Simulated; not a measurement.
The calculation used DFT PBE, scalar-relativistic, plane waves, PAW.

Levels along Γ–X–S–Y–Γ–Z–U–R–T–Z | X–U | Y–T | S–R, in eV from the Fermi level, sorted by energy at each point. Points in fractions of the primitive reciprocal vectors: Γ (0.000 0.000 0.000), X (0.500 0.000 0.000), S (0.500 0.500 0.000), Y (0.000 0.500 0.000), Z (0.000 0.000 0.500), U (0.500 0.000 0.500), R (0.500 0.500 0.500), T (0.000 0.500 0.500).
```csv
point,"k (1/Å, with 2π)",band 35,band 36,band 37,band 38,band 39,band 40,band 41
Γ,0.000,-1.12,-1.09,-0.81,-0.49,-0.29,0.25,0.59
-,0.077,-1.13,-1.04,-0.80,-0.45,-0.29,0.26,0.59
-,0.154,-1.23,-0.84,-0.77,-0.37,-0.28,0.31,0.60
-,0.231,-1.32,-0.72,-0.61,-0.30,-0.28,0.37,0.53
-,0.308,-1.36,-0.65,-0.42,-0.27,-0.27,0.34,0.49
-,0.385,-1.09,-0.57,-0.34,-0.27,-0.26,0.11,0.66
-,0.461,-0.81,-0.49,-0.35,-0.34,-0.24,-0.11,0.69
X,0.538,-0.54,-0.54,-0.41,-0.41,-0.21,-0.21,0.73
-,0.678,-0.62,-0.62,-0.41,-0.41,-0.14,-0.14,0.72
-,0.818,-0.90,-0.90,-0.33,-0.33,-0.03,-0.03,0.72
-,0.958,-1.18,-1.18,-0.30,-0.30,0.10,0.10,0.80
-,1.098,-1.23,-1.23,-0.17,-0.17,0.25,0.25,0.89
-,1.238,-1.31,-1.31,0.05,0.05,0.43,0.43,0.92
-,1.378,-1.43,-1.43,0.28,0.28,0.56,0.56,0.96
S,1.518,-1.55,-1.55,0.48,0.48,0.48,0.48,1.12
-,1.595,-1.50,-1.50,0.39,0.39,0.49,0.49,1.09
-,1.672,-1.45,-1.45,0.26,0.26,0.42,0.42,1.07
-,1.748,-1.40,-1.40,0.11,0.11,0.31,0.31,1.05
-,1.825,-1.36,-1.36,-0.03,-0.03,0.17,0.17,1.03
-,1.902,-1.33,-1.33,-0.13,-0.13,0.03,0.03,1.02
-,1.979,-1.32,-1.32,-0.19,-0.19,-0.09,-0.09,1.01
Y,2.056,-1.31,-1.31,-0.21,-0.21,-0.13,-0.13,1.01
-,2.196,-1.19,-1.10,-0.27,-0.20,-0.08,-0.04,0.68
-,2.336,-0.95,-0.90,-0.32,-0.26,-0.01,0.09,0.38
-,2.476,-0.71,-0.71,-0.50,-0.36,-0.23,0.22,0.43
-,2.616,-0.86,-0.66,-0.58,-0.51,-0.25,0.31,0.48
-,2.756,-1.28,-0.76,-0.63,-0.44,-0.29,0.44,0.45
-,2.896,-1.16,-0.93,-0.81,-0.47,-0.31,0.40,0.50
Γ,3.035,-1.12,-1.09,-0.81,-0.49,-0.29,0.25,0.59
-,3.113,-1.11,-1.08,-0.76,-0.45,-0.28,0.23,0.42
-,3.190,-1.09,-1.06,-0.63,-0.32,-0.24,0.18,0.18
-,3.268,-1.05,-1.04,-0.48,-0.21,-0.19,-0.02,0.10
-,3.345,-1.01,-0.98,-0.39,-0.35,-0.13,0.02,0.06
-,3.423,-0.97,-0.90,-0.55,-0.42,-0.06,0.09,0.10
-,3.500,-0.92,-0.79,-0.71,-0.54,0.01,0.10,0.19
Z,3.578,-0.84,-0.84,-0.67,-0.67,0.06,0.06,0.30
-,3.655,-0.84,-0.84,-0.67,-0.67,0.06,0.06,0.31
-,3.731,-0.85,-0.85,-0.66,-0.66,0.05,0.05,0.35
-,3.808,-0.86,-0.86,-0.64,-0.64,0.05,0.05,0.39
-,3.885,-0.88,-0.88,-0.61,-0.61,0.06,0.06,0.41
-,3.962,-0.89,-0.89,-0.58,-0.58,0.08,0.08,0.41
-,4.039,-0.88,-0.88,-0.56,-0.56,0.10,0.10,0.40
U,4.116,-0.88,-0.88,-0.55,-0.55,0.10,0.10,0.39
-,4.256,-0.93,-0.93,-0.64,-0.64,0.04,0.04,0.50
-,4.396,-1.12,-1.12,-0.81,-0.81,0.11,0.11,0.66
-,4.536,-1.34,-1.34,-0.82,-0.82,0.31,0.31,0.79
-,4.676,-1.48,-1.48,-0.55,-0.55,0.51,0.51,0.88
-,4.816,-1.57,-1.57,-0.18,-0.18,0.60,0.60,0.98
-,4.955,-1.62,-1.62,0.17,0.17,0.58,0.58,1.10
R,5.095,-1.65,-1.65,0.44,0.44,0.44,0.44,1.15
-,5.172,-1.52,-1.52,0.39,0.39,0.46,0.46,1.14
-,5.249,-1.42,-1.42,0.33,0.33,0.47,0.47,1.14
-,5.326,-1.35,-1.35,0.26,0.26,0.46,0.46,1.13
-,5.403,-1.31,-1.31,0.19,0.19,0.45,0.45,1.13
-,5.480,-1.28,-1.28,0.14,0.14,0.43,0.43,1.12
-,5.557,-1.27,-1.27,0.10,0.10,0.42,0.42,1.12
T,5.634,-1.27,-1.27,0.09,0.09,0.42,0.42,1.12
-,5.774,-1.21,-1.21,0.11,0.11,0.36,0.36,1.05
-,5.913,-1.05,-1.05,0.14,0.14,0.23,0.23,0.85
-,6.053,-0.88,-0.88,0.00,0.00,0.21,0.21,0.63
-,6.193,-0.76,-0.76,-0.23,-0.23,0.22,0.22,0.47
-,6.333,-0.69,-0.69,-0.46,-0.46,0.15,0.15,0.38
-,6.473,-0.76,-0.76,-0.62,-0.62,0.08,0.08,0.32
Z,6.613,-0.84,-0.84,-0.67,-0.67,0.06,0.06,0.30
X,6.613,-0.54,-0.54,-0.41,-0.41,-0.21,-0.21,0.73
-,6.691,-0.52,-0.52,-0.42,-0.42,-0.22,-0.22,0.73
-,6.768,-0.50,-0.50,-0.44,-0.44,-0.21,-0.21,0.73
-,6.845,-0.56,-0.56,-0.47,-0.47,-0.14,-0.14,0.74
-,6.923,-0.67,-0.67,-0.51,-0.51,-0.04,-0.04,0.61
-,7.000,-0.77,-0.77,-0.53,-0.53,0.04,0.04,0.49
-,7.078,-0.85,-0.85,-0.55,-0.55,0.09,0.09,0.42
U,7.155,-0.88,-0.88,-0.55,-0.55,0.10,0.10,0.39
Y,7.155,-1.31,-1.31,-0.21,-0.21,-0.13,-0.13,1.01
-,7.232,-1.22,-1.22,-0.20,-0.20,-0.10,-0.10,1.01
-,7.310,-1.16,-1.16,-0.15,-0.15,-0.02,-0.02,1.02
-,7.387,-1.16,-1.16,-0.08,-0.08,0.08,0.08,1.03
-,7.465,-1.19,-1.19,0.00,0.00,0.20,0.20,1.05
-,7.542,-1.23,-1.23,0.05,0.05,0.31,0.31,1.07
-,7.620,-1.26,-1.26,0.08,0.08,0.39,0.39,1.10
T,7.697,-1.27,-1.27,0.09,0.09,0.42,0.42,1.12
S,7.697,-1.55,-1.55,0.48,0.48,0.48,0.48,1.12
-,7.775,-1.56,-1.56,0.48,0.48,0.48,0.48,1.12
-,7.852,-1.57,-1.57,0.47,0.47,0.47,0.47,1.12
-,7.929,-1.58,-1.58,0.47,0.47,0.47,0.47,1.12
-,8.007,-1.60,-1.60,0.46,0.46,0.46,0.46,1.12
-,8.084,-1.62,-1.62,0.45,0.45,0.45,0.45,1.13
-,8.162,-1.64,-1.64,0.44,0.44,0.44,0.44,1.14
R,8.239,-1.65,-1.65,0.44,0.44,0.44,0.44,1.15
```

The cell has space group Pnma, 8 atoms and 76 electrons in the valence of the PAW potentials, and holds 2 elements, among them S; it is relaxed at this level.

Cutoff 420 eV, k mesh 8×12×8. No spin polarisation.

Task: Which material gives these bands?

Result: VS, conventional cell a = 5.836 Å, b = 3.208 Å, c = 5.796 Å, α = 90.00°, β = 90.00°, γ = 90.00°. Other compounds weren't ruled out.

It was relaxed from a cell as deposited in COD.

Wall-clock times with 8 atoms in the input, where recorded: PBE single point, 2.6 min; PBE cell relaxation, 3.2 min. They ran on one thread of Intel Xeon 6975P-C (Granite Rapids). Launch command: `dft run input.yaml --threads 1 --pin off --max-ram 2560MiB --backend cpu --events-out ev --progress --plain --runs-dir out`. This isn't a like-for-like benchmark. The hosts were shared with other jobs. The program was a development build.
